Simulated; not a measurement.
**ZrN: varying the input**

Aim: change settings of a sound input for ZrN at random, sound and unsound, see how each run ends, and step back from each failure until it runs.

Program: an electronic-structure code. Level of theory: DFT PBE, scalar-relativistic, plane waves, PAW for the reference; the trials change it, as their inputs show. These are calculated values, not measurements.

10 further runs of the same task are left out: 3 for a known fault of the program, 3 that didn't finish, 4 set aside as unsound or not needed.

## (1) The structure to begin with

Symmetry: Fm-3m, No. 225, cubic system. Conventional cell: a = 4.589 Å, b = 4.589 Å, c = 4.589 Å, α = 90.00°, β = 90.00°, γ = 90.00°. Zr (site symmetry m-3m) has 6 N at 2.29 Å as nearest neighbours. N (site symmetry m-3m) is surrounded by 6 Zr at 2.29 Å.

Structure file:

```cif
data_structure
_symmetry_space_group_name_H-M 'P 1'
_symmetry_Int_Tables_number 1
_cell_length_a 3.2446
_cell_length_b 3.2446
_cell_length_c 3.2446
_cell_angle_alpha 60.000
_cell_angle_beta 60.000
_cell_angle_gamma 60.000
_cell_volume 24.15
loop_
_atom_site_label
_atom_site_type_symbol
_atom_site_fract_x
_atom_site_fract_y
_atom_site_fract_z
_atom_site_occupancy
Zr1 Zr 0.50000 0.50000 0.50000 1
N1 N 0.00000 0.00000 0.00000 1
```

Source of the structure: the Materials Project (structure only). It is taken as it stands there.

## (2) The reference input

The input, input.yaml:

```yaml
crystal:
  lattice:
    - [0.0, 2.2942655869, 2.2942655869]
    - [2.2942655869, 0.0, 2.2942655869]
    - [2.2942655869, 2.2942655869, 0.0]
  atoms:
    - { symbol: Zr, position: [0.5, 0.5, 0.5] }
    - { symbol: "N", position: [0.0, 0.0, 0.0] }
basis:
  ecutwfc: 420
kpoints:
  mp_grid: { grid: [8, 8, 8] }
hamiltonian:
  xc: pbe
scf:
  occupations: { method: gaussian, width: 0.1 }
output:
  forces: true
  stress: true
  eigenvalues: true
```

Its results, from an earlier run: -2285.6450 eV/atom at zero smearing, pressure 1.24 GPa, largest force 0.000 eV/Å, no gap on the mesh, in 6 SCF cycles and 1.8 s.

These settings were drawn at random to show what each does; none of the numbers is a converged property of the crystal. Energies are extrapolated to zero smearing. Many trials also carry a cap on SCF cycles, which stays when other changes are undone.

## (3) Trial 1

The input, input.yaml:

```yaml
crystal:
  lattice:
    - [0.0, 2.5542891173, 2.5542891173]
    - [2.5542891173, 0.0, 2.5542891173]
    - [2.5542891173, 2.5542891173, 0.0]
  atoms:
    - { symbol: Zr, position: [0.5, 0.5, 0.5] }
    - { symbol: "N", position: [0.0, 0.0, 0.0] }
total_charge: 0.1
basis:
  ecutwfc: "24 Ry"
kpoints:
  mp_grid: { grid: [2, 5, 4] }
hamiltonian:
  xc: pbesol
scf:
  occupations: { method: gaussian, width: 0.1 }
output:
  forces: true
  stress: true
  eigenvalues: true
```

Launch:

```bash
dft run input.yaml --threads 1 --pin off --max-ram 1331MiB --backend cpu --events-out ev --progress --plain --runs-dir out
```

Output, shortened:

```text
Warning: basis.ecutwfc = 326.536634951856 eV is below the records' recommended 420 eV, and the density's cutoff is lower with it unless basis.ecutrho_ratio is high enough to keep the records' density cutoff: compare with a run at a higher cutoff
Warning: crystal.symmetry: narrowed to the stabiliser of the k-point mesh — unitary ops 48 → 2; excluded 46 operations that carry a point of the 2×5×4 mesh (shift [0, 0, 0]) off the mesh (the run samples exactly the mesh kpoints.mp_grid names, as under crystal.symmetry.detect: false, and [...]
Warning: RAYON_NUM_THREADS=1 ignored (pool sized by the plan → 1); use --threads N
[...]
Pseudopotentials: kind: paw
Pseudopotential: Zr, paw, valence charge 12, recommended cutoff 420 eV (normal), Zr.paw
Pseudopotential: N, paw, valence charge 5, recommended cutoff 420 eV (normal), N.paw
Functional definition: PBEsol
[...]
Crystal: 2 atoms, lattice volume = 33.330 Å³
Basis set: ecut = 326.536634951856 eV, 459 PW (Γ), exchange–correlation on 48×48×48 points (8 copies of the dense FFT grid, shifted against one another)
Bands: 13, of which v1, the nominal top of the filled ones, is band 8 counted from 1 (7 counted from 0)
Symmetry: 2 space group operations
k-points: 22 of 40
[...]
SCF iter   1: F=—  HF=-4510.277085 eV  |F-HF|=—  |Δ(HF+E_count)|=         —  Δρ=1.25e-2  dr2=4.89e-2  ethr=1.77e-3  ⟨swp⟩=4.9  Hψ=1352  notcnv=0
[...]
SCF iter   6: F=-4510.266951 eV  HF=-4510.266951 eV  |F-HF|=1.02e-10  |Δ(HF+E_count)|=   9.12e-9  Δρ=1.63e-6  dr2=4.32e-10  ethr=6.47e-11  ⟨swp⟩=3.0  Hψ=952  notcnv=0
[...]
SCF converged after 6 iterations
Free energy (F): -4510.266951 eV
[...]
E sigma→0 (E₀):  -4510.265678 eV
Entropy (-TS):   -0.002546 eV (-1.273 meV/atom)
Fermi energy:    12.009307 eV
[...]
--- Forces (eV/Å), atoms counted from 1 ---
  atom   1  Zr     0.00000000     0.00000000     0.00000000
  atom   2  N      0.00000000     0.00000000     0.00000000
[...]
--- Stress (GPa, compression-positive) ---
      -41.207250       0.919885      -0.749016
        0.919885     -43.492449      -0.966192
       -0.749016      -0.966192     -42.061126
  P = ⅓ Tr σ = -42.2536 GPa (-422.536 kbar)
--- Band table (eV; the first three rows and the last of 22) ---
  k-point 0: bands = ["-38.3049", "-16.1264", "-16.0985", "-16.0804", "-2.5210", "10.0797", "10.1047", "10.1089", "11.7897", "11.7998", "11.8190", "12.6030", "13.0263"]
[...]
```

Run time: 2.1 s. Hardware: 1 thread of an x86-64 CPU, shared host; peak memory 0.3 GiB.

The run converges in 6 SCF iterations on 22 irreducible k-points: pressure -42.25 GPa (with the neutralising background of the charged cell), no gap on the mesh. It warns that the cutoff lies under the recommended one; that the mesh lowers the symmetry.

## (4) Trial 2

The input, input.yaml:

```yaml
crystal:
  lattice:
    - [0.0, 2.2942655869, 2.2942655869]
    - [2.2942655869, 0.0, 2.2942655869]
    - [2.2942655869, 2.2942655869, 0.0]
  atoms:
    - { symbol: Zr, position: [0.5, 0.5, 0.5] }
    - { symbol: "N", position: [0.0, 0.0, 0.0] }
basis:
  ecutwfc: 60
  ecutrho_ratio: 8
kpoints:
  mp_grid: { kspacing: 0.95 }
hamiltonian:
  xc: r2scan
  pseudopotentials: { kind: nc }
scf:
  occupations: { method: tetrahedron_uncorrected }
  mixing: { preconditioner: ldos }
  initial_density: { chi_scale: 0, normalization: atom }
  eigensolver: { real_solve: false }
  max_iter: 300
output:
  forces: true
  stress: true
  eigenvalues: true
relax:
  adjacent_minimum: "off"
  f_tol: 0.03
  max_steps: 10
  cell: { p_target: 20 }
```

Launch:

```bash
dft run input.yaml --threads 1 --pin off --max-ram 1331MiB --backend cpu --events-out ev --progress --plain --runs-dir out
```

Output:

```text
Error: inconsistent input (scf.mixing.preconditioner, scf.occupations.method): ldos needs the smeared local DOS at the Fermi level to build its model. With no smearing kernel (method: fixed, a smearing width below the step floor, tetrahedron integration, or explicit occupations) the LDOS field is never tabulated. Use a smearing scheme with a finite width, or preconditioner: auto
```

It took 0.04 s on 1 thread, shared host; peak memory 0.05 GiB.

The program refuses the input.

## (5) Trial 2, with the mixing set back

input.yaml: that of step 4 with these lines changed.

```diff
@@ -18,4 +18,2 @@
   occupations: { method: tetrahedron_uncorrected }
-  mixing: { preconditioner: ldos }
-  initial_density: { chi_scale: 0, normalization: atom }
   eigensolver: { real_solve: false }
```

Launch:

```bash
dft run input.yaml --threads 1 --pin off --max-ram 1331MiB --backend cpu --events-out ev --progress --plain --runs-dir out
```

Output:

```text
Warning: relax: with tetrahedron occupations the Hellmann–Feynman forces and the energy need not agree along the walk (scf.occupations.method in the input reference, under Limitations); prefer a smearing scheme for the relaxation and re-run the relaxed geometry with tetrahedron occupations for the final energies/DOS
Warning: basis.ecutwfc = 60 eV is below the records' recommended 1252 eV, and the density's cutoff is lower with it unless basis.ecutrho_ratio is high enough to keep the records' density cutoff: compare with a run at a higher cutoff
Warning: basis.ecutrho_ratio = 8 (ecutrho = 480 eV) is below the records' recommended 5008 eV
Warning: RAYON_NUM_THREADS=1 ignored (pool sized by the plan → 1); use --threads N
The last accepted step is kept in <dir> (removed where the run ends without a failure and the disk answers)
Engine: dft, x86_64-unknown-linux-gnu
Pseudopotentials: kind: nc
Pseudopotential: Zr, nc, valence charge 12, recommended cutoff 1150 eV (normal), Zr.nc.paw
Pseudopotential: N, nc, valence charge 5, recommended cutoff 1252 eV (normal), N.nc.paw
Functional definition: r2SCAN
  parameter k0 = 0.174
  parameter k1 = 0.065
  parameter a1 = 4.9479
  exchange = r2scan_x(k0 = k0, k1 = k1, a1 = a1)
  correlation = r2scan_c
Crystal: 2 atoms, lattice volume = 24.152 Å³
Basis set: ecut = 60 eV, 27 PW (Γ), exchange–correlation on 48×48×48 points (64 copies of the dense FFT grid, shifted against one another)
Bands: 13, of which v1, the nominal top of the filled ones, is band 9 counted from 1 (8 counted from 0)
Symmetry: 48 space group operations
Space group: Fm-3m (ITA 225), of the structure as read, at distance tolerance 2.9e-5 Å
k-points: 4 of 27
Non-local potential: Zr, projectors of the file, l = 0: 2, l = 1: 2, l = 2: 2, l = 3: 1
Non-local potential: N, projectors of the file, l = 0: 2, l = 1: 2
Initial density: superposition of atomic densities (chi_scale 0.1, normalization cell, long waves kept (reshape's long-wave potential 0.00 eV rms))
Initial wavefunctions: pseudopotential atomic-orbital guess
Functional: x = r2scan, c = r2scan; τ floored in thin density (d = 2e-4 eV/Å³)
SCF iter   1: F=—  HF=-1718.539318 eV  |F-HF|=—  |Δ(HF+E_count)|=         —  Δρ=6.15e-1  dr2=6.58e1  dr2_τ=3.14e1  ethr=3.10e-3  ⟨swp⟩=1.0  Hψ=104  notcnv=0
preconditioner: auto → none  [metal: no gap  n_scr=8 (ndim 8)  ℏωp=29.3 eV  f_vac=0.002  sad-step TF]
SCF iter   2: F=—  HF=-1695.354231 eV  |F-HF|=—  |Δ(HF+E_count)|=    2.32e1  Δρ=3.85e-1  dr2=2.81e1  dr2_τ=7.28e-1  ethr=3.10e-3  ⟨swp⟩=2.0  Hψ=131  notcnv=0
SCF iter   3: F=—  HF=-1678.744841 eV  |F-HF|=—  |Δ(HF+E_count)|=    1.66e1  Δρ=4.94e-2  dr2=6.09e-1  dr2_τ=2.64e-2  ethr=3.10e-3  ⟨swp⟩=2.5  Hψ=148  notcnv=0
SCF iter   4: F=—  HF=-1678.493158 eV  |F-HF|=—  |Δ(HF+E_count)|=   2.52e-1  Δρ=1.84e-2  dr2=4.15e-2  dr2_τ=1.40e-3  ethr=3.10e-3  ⟨swp⟩=1.8  Hψ=71  notcnv=0
SCF iter   5: F=—  HF=-1678.492140 eV  |F-HF|=—  |Δ(HF+E_count)|=   1.02e-3  Δρ=2.69e-3  dr2=2.09e-3  dr2_τ=5.09e-5  ethr=2.44e-4  ⟨swp⟩=1.5  Hψ=77  notcnv=0
SCF iter   6: F=—  HF=-1678.491218 eV  |F-HF|=—  |Δ(HF+E_count)|=   9.21e-4  Δρ=3.53e-4  dr2=3.67e-5  dr2_τ=1.88e-7  ethr=1.23e-5  ⟨swp⟩=2.2  Hψ=66  notcnv=0
SCF iter   7: F=—  HF=-1678.491203 eV  |F-HF|=—  |Δ(HF+E_count)|=   1.57e-5  Δρ=2.29e-5  dr2=1.56e-7  dr2_τ=7.33e-10  ethr=2.16e-7  ⟨swp⟩=2.0  Hψ=72  notcnv=0
SCF iter   8: F=-1678.491203 eV  HF=-1678.491203 eV  |F-HF|=2.22e-10  |Δ(HF+E_count)|=   3.65e-9  Δρ=1.86e-6  dr2=7.44e-10  dr2_τ=4.06e-11  ethr=5.88e-10  ⟨swp⟩=3.0  Hψ=132  notcnv=0
SCF 1 converged in 8 iterations: F = -1678.491203 eV  dr2 = 7.44e-10
relax step   1: F+E_penalty+E_count = -1678.49120279 eV  Δ(F+E_penalty+E_count) = +0.000e0 eV  max|allowed force component| = 2.550e-24 eV/Å  Δτ_max = 0.0000 Å  P = -956.251 GPa  Ω = 24.152 Å³  (8 SCF iters, dr2 threshold 1.00e-7 eV, accepted)
Crystal: 2 atoms, lattice volume = 20.790 Å³
Basis set: ecut = 60 eV, 15 PW (Γ), exchange–correlation on 48×48×48 points (64 copies of the dense FFT grid, shifted against one another)
Initial density: handed on by an earlier stage of this run
Initial wavefunctions: those handed on with the density
iter 1 solved again at ethr=1.43e-3 eV; its pass at ethr=3.10e-3 eV (dr2=2.42e-1 eV) is discarded
SCF iter   1: F=—  HF=-1698.372879 eV  |F-HF|=—  |Δ(HF+E_count)|=         —  Δρ=6.77e-2  dr2=2.42e-1  dr2_τ=3.07e-1  ethr=1.43e-3  ⟨swp⟩=1.0  Hψ=188  notcnv=0
preconditioner: auto → none  [metal: no gap  n_scr=8 (ndim 8)  ℏωp=21.5 eV  f_vac=0.000]
SCF iter   2: F=—  HF=-1698.493842 eV  |F-HF|=—  |Δ(HF+E_count)|=   1.21e-1  Δρ=3.31e-2  dr2=5.61e-2  dr2_τ=4.40e-3  ethr=1.43e-3  ⟨swp⟩=1.5  Hψ=54  notcnv=0
SCF iter   3: F=—  HF=-1698.506507 eV  |F-HF|=—  |Δ(HF+E_count)|=   1.27e-2  Δρ=4.14e-3  dr2=3.21e-3  dr2_τ=2.75e-4  ethr=3.30e-4  ⟨swp⟩=1.5  Hψ=62  notcnv=0
SCF iter   4: F=—  HF=-1698.505401 eV  |F-HF|=—  |Δ(HF+E_count)|=   1.11e-3  Δρ=1.19e-3  dr2=2.98e-4  dr2_τ=1.04e-5  ethr=1.89e-5  ⟨swp⟩=1.8  Hψ=66  notcnv=0
SCF iter   5: F=—  HF=-1698.505282 eV  |F-HF|=—  |Δ(HF+E_count)|=   1.19e-4  Δρ=1.40e-4  dr2=3.74e-6  dr2_τ=1.39e-7  ethr=1.75e-6  ⟨swp⟩=2.0  Hψ=70  notcnv=0
SCF iter   6: F=—  HF=-1698.505300 eV  |F-HF|=—  |Δ(HF+E_count)|=   1.79e-5  Δρ=1.70e-5  dr2=6.69e-8  dr2_τ=2.38e-9  ethr=1.18e-9  ⟨swp⟩=2.0  Hψ=171  notcnv=0
SCF iter   7: F=-1698.505300 eV  HF=-1698.505300 eV  |F-HF|=3.01e-9  |Δ(HF+E_count)|=   2.43e-8  Δρ=5.00e-6  dr2=5.72e-9  dr2_τ=1.28e-10  ethr=3.94e-10  ⟨swp⟩=2.0  Hψ=149  notcnv=0
SCF 2 converged in 7 iterations: F = -1698.505300 eV  dr2 = 5.72e-9
relax step   2: F+E_penalty+E_count = -1698.50529993 eV  Δ(F+E_penalty+E_count) = -2.001e1 eV  max|allowed force component| = 2.537e-23 eV/Å  Δτ_max = 0.0000 Å  P = -944.984 GPa  Ω = 20.790 Å³  (7 SCF iters, dr2 threshold 2.00e-7 eV, accepted)
Crystal: 2 atoms, lattice volume = 17.754 Å³
iter 1 solved again at ethr=1.41e-3 eV; its pass at ethr=3.10e-3 eV (dr2=2.40e-1 eV) is discarded
SCF iter   1: F=—  HF=-1715.686586 eV  |F-HF|=—  |Δ(HF+E_count)|=         —  Δρ=7.53e-2  dr2=2.40e-1  dr2_τ=4.60e-1  ethr=1.41e-3  ⟨swp⟩=1.0  Hψ=188  notcnv=0
preconditioner: auto → none  [metal: no gap  n_scr=8 (ndim 8)  ℏωp=30.8 eV  f_vac=0.000]
SCF iter   2: F=—  HF=-1715.839767 eV  |F-HF|=—  |Δ(HF+E_count)|=   1.53e-1  Δρ=3.69e-2  dr2=5.79e-2  dr2_τ=4.74e-3  ethr=1.41e-3  ⟨swp⟩=1.2  Hψ=54  notcnv=0
SCF iter   3: F=—  HF=-1715.847591 eV  |F-HF|=—  |Δ(HF+E_count)|=   7.82e-3  Δρ=4.81e-3  dr2=3.80e-3  dr2_τ=3.85e-4  ethr=3.41e-4  ⟨swp⟩=1.5  Hψ=80  notcnv=0
SCF iter   4: F=—  HF=-1715.846277 eV  |F-HF|=—  |Δ(HF+E_count)|=   1.31e-3  Δρ=1.70e-3  dr2=4.79e-4  dr2_τ=2.25e-5  ethr=2.23e-5  ⟨swp⟩=2.0  Hψ=61  notcnv=0
SCF iter   5: F=—  HF=-1715.846093 eV  |F-HF|=—  |Δ(HF+E_count)|=   1.84e-4  Δρ=8.07e-5  dr2=6.46e-7  dr2_τ=3.83e-8  ethr=2.81e-6  ⟨swp⟩=2.0  Hψ=71  notcnv=0
SCF iter   6: F=—  HF=-1715.846098 eV  |F-HF|=—  |Δ(HF+E_count)|=   5.69e-6  Δρ=2.46e-5  dr2=1.08e-7  dr2_τ=4.52e-9  ethr=1.18e-9  ⟨swp⟩=3.5  Hψ=146  notcnv=0
SCF iter   7: F=-1715.846098 eV  HF=-1715.846098 eV  |F-HF|=9.76e-9  |Δ(HF+E_count)|=   3.36e-8  Δρ=1.06e-5  dr2=1.97e-8  dr2_τ=4.07e-10  ethr=6.34e-10  ⟨swp⟩=2.0  Hψ=162  notcnv=0
SCF 3 converged in 7 iterations: F = -1715.846098 eV  dr2 = 1.97e-8
relax step   3: F+E_penalty+E_count = -1715.84609821 eV  Δ(F+E_penalty+E_count) = -1.734e1 eV  max|allowed force component| = 1.241e-23 eV/Å  Δτ_max = 0.0000 Å  P = -872.640 GPa  Ω = 17.754 Å³  (7 SCF iters, dr2 threshold 2.00e-7 eV, accepted)
[... 11 lines left out ...]
relax step   4: F+E_penalty+E_count = -1729.48271638 eV  Δ(F+E_penalty+E_count) = -1.364e1 eV  max|allowed force component| = 6.893e-25 eV/Å  Δτ_max = 0.0000 Å  P = -708.991 GPa  Ω = 15.030 Å³  (7 SCF iters, dr2 threshold 2.00e-7 eV, accepted)
[... 11 lines left out ...]
relax step   5: F+E_penalty+E_count = -1738.13711763 eV  Δ(F+E_penalty+E_count) = -8.654e0 eV  max|allowed force component| = 5.515e-25 eV/Å  Δτ_max = 0.0000 Å  P = -393.531 GPa  Ω = 12.599 Å³  (7 SCF iters, dr2 threshold 2.00e-7 eV, accepted)
[... 11 lines left out ...]
relax step   6: F+E_penalty+E_count = -1739.99334829 eV  Δ(F+E_penalty+E_count) = -1.856e0 eV  max|allowed force component| = 1.875e-23 eV/Å  Δτ_max = 0.0000 Å  P = +190.038 GPa  Ω = 10.411 Å³  (7 SCF iters, dr2 threshold 2.00e-7 eV, accepted)
[... 10 lines left out ...]
relax step   7: F+E_penalty+E_count = -1740.31064890 eV  Δ(F+E_penalty+E_count) = -3.173e-1 eV  max|allowed force component| = 1.379e-24 eV/Å  Δτ_max = 0.0000 Å  P = +17.466 GPa  Ω = 10.912 Å³  (6 SCF iters, dr2 threshold 2.00e-7 eV, accepted)
Crystal: 2 atoms, lattice volume = 10.905 Å³
iter 1 solved again at ethr=1.75e-8 eV; its pass at ethr=3.10e-3 eV (dr2=2.98e-6 eV) is discarded
SCF iter   1: F=—  HF=-1740.309711 eV  |F-HF|=—  |Δ(HF+E_count)|=         —  Δρ=3.59e-4  dr2=2.98e-6  dr2_τ=3.24e-5  ethr=1.75e-8  ⟨swp⟩=1.0  Hψ=188  notcnv=0
preconditioner: auto → none  [metal: no gap  n_scr=0 (ndim 8)  ℏωp=43.6 eV  f_vac=0.000]
SCF iter   2: F=—  HF=-1740.309719 eV  |F-HF|=—  |Δ(HF+E_count)|=   7.89e-6  Δρ=1.78e-4  dr2=7.64e-7  dr2_τ=9.41e-8  ethr=1.75e-8  ⟨swp⟩=2.0  Hψ=75  notcnv=0
SCF iter   3: F=-1740.309719 eV  HF=-1740.309719 eV  |F-HF|=3.33e-8  |Δ(HF+E_count)|=   4.80e-9  Δρ=2.97e-5  dr2=6.60e-8  dr2_τ=1.69e-8  ethr=1.18e-9  ⟨swp⟩=3.2  Hψ=142  notcnv=0
SCF 8 converged in 3 iterations: F = -1740.309719 eV  dr2 = 6.60e-8
relax step   8: F+E_penalty+E_count = -1740.30971897 eV  Δ(F+E_penalty+E_count) = +9.299e-4 eV  max|allowed force component| = 4.136e-24 eV/Å  Δτ_max = 0.0000 Å  P = +19.983 GPa  Ω = 10.905 Å³  (3 SCF iters, dr2 threshold 2.00e-7 eV, accepted)
Step failed. What follows is not a result of the run: it is the report of the last solve that finished, which converged after 3 SCF iterations.
Free energy (F): -1740.309719 eV
Harris-Foulkes:  -1740.309719 eV  (|F-HF|=3.33e-8)
Internal energy: -1740.255047 eV  (E = F + TS)
E sigma→0 (E₀):  -1740.309719 eV
Entropy (-TS):   -0.054672 eV (-27.336 meV/atom)
Fermi energy:    45.904747 eV
--- Per-component energies (eV) ---
  E_band       = 367.994521
  E_kinetic    = 587.792886
  E_local      = -176.311198  (includes V_loc(G=0)·N_el)
  E_nonlocal   = 253.887061
  E_hartree    = 30.541362
  E_xc         = -583.883278
  E_vxc        = -378.813772  (∫ρ·V_xc dr)
  E_vtau       = 20.355313  (kinetic-family band-sum trace: ∫τ·v_τ [+ j·A + Jᵃ·Aᵃ] dr)
  E_ewald      = -1852.281880
  E_smearing   = -0.054672  (= −TS)
  E_closure    = -0.000000  (closes the sum)
  Σ components = -1740.309719   (vs F -1740.309719, Δ=0.00e0)
--- Forces (eV/Å), atoms counted from 1 ---
  atom   1  Zr    -0.00000000     0.00000000    -0.00000000
  atom   2  N     -0.00000000     0.00000000     0.00000000
  max |Σ_I F_I| component: 2.98e-23 eV/Å
--- Stress (GPa, compression-positive) ---
       19.982874      -0.000000      -0.000000
       -0.000000      19.982874      -0.000000
       -0.000000      -0.000000      19.982874
  P = ⅓ Tr σ = 19.9829 GPa (199.829 kbar)
--- Band table (eV) ---
  k-point 0: bands = ["-10.9338", "15.8013", "15.8013", "15.8013", "22.7749", "40.6061", "40.6061", "40.6061", "41.8578", "41.8578", "41.8578", "45.8753", "45.8753"]
  k-point 1: bands = ["-8.4306", "5.3390", "15.4539", "15.4539", "26.3952", "33.0158", "33.0158", "34.1563", "48.5843", "49.0787", "49.0787", "60.8113", "62.7200"]
  k-point 2: bands = ["-7.5147", "8.2860", "14.2367", "14.2367", "18.4903", "35.9532", "40.3132", "45.1767", "45.1767", "50.5374", "56.6278", "56.6278", "59.4743"]
  k-point 3: bands = ["-5.9208", "5.1867", "9.0654", "14.9344", "21.3497", "36.6597", "36.9066", "42.2089", "45.4025", "51.4952", "52.2924", "60.9233", "68.3347"]
End of that report.
this run last wrote the structure of step 8 to <dir>
Error: n_bands = 13 exceeds the smallest per-k basis n_pw = 11 on this cell (volume 10.905 Å³); raise `basis.ecutwfc`, or lower `scf.n_extra_bands` until the run solves fewer than 11 bands, so that the eigensolver has room, keeping enough bands for the occupied states — the relaxation's steps converged, and the SCF that follows them selects its plane waves again on the cell that they reached, which has fewer than the deck's; a deck that raises the cutoff must drop `checkpoint.read` where its state is then refused
  cell:  # Å, volume = 10.9045 Å³
    - [5.449560097576951e-33, 1.7600530802134748, 1.7600530802134748]
    - [1.7600530802134748, -2.3026702723388367e-33, 1.7600530802134748]
    - [1.7600530802134748, 1.7600530802134748, 3.4383809323543523e-34]
  atoms:
    - { symbol: Zr, position: [0.5, 0.5, 0.5] }
    - { symbol: N, position: [-4.372163190999341e-37, -8.744293888341985e-37, -5.246586742376615e-36] }
```

Run time: 3.7 s. Hardware: 1 thread of an x86-64 CPU, shared host; peak memory 0.23 GiB.


The trial was not followed further.

## (6) Trial 3

The input, input.yaml:

```yaml
crystal:
  lattice:
    - [0.0, 2.3754798481, 2.3754798481]
    - [2.3754798481, 0.0, 2.3754798481]
    - [2.3754798481, 2.3754798481, 0.0]
  atoms:
    - { symbol: Zr, position: [0.5, 0.5, 0.5] }
    - { symbol: "N", position: [0.0, 0.0, 0.0] }
  symmetry: { time_reversal: false }
basis: {}
kpoints:
  mp_grid: { grid: [2, 2, 2] }
  band_path: { path: [VBM, CBM], npoints: 5 }
hamiltonian:
  xc: pbe
scf:
  occupations: { method: fermi_dirac, width: "100 K" }
  max_iter: 100
output:
  forces: true
  stress: true
  eigenvalues: true
```

Launch:

```bash
dft run input.yaml --threads 1 --pin off --max-ram 1331MiB --backend cpu --events-out ev --progress --plain --runs-dir out
```

Output:

```text
Error: inconsistent input (crystal.symmetry.time_reversal, crystal.symmetry.detect): time_reversal: false is refused where crystal.symmetry.detect is not typed false — with detection left on, false cannot take time reversal from the run: detection, or the section that takes its place, decides whether it is kept; type detect: false (a key that needs symmetry detection or time reversal refuses this as the deck is read) to solve every point of the mesh, or of kpoints.list, by itself, or drop time_reversal
```

Wall time 0.03 s (1 thread, shared host); peak memory 0.05 GiB.

The program refuses the input.

(Part 1 of 2 ends here.)
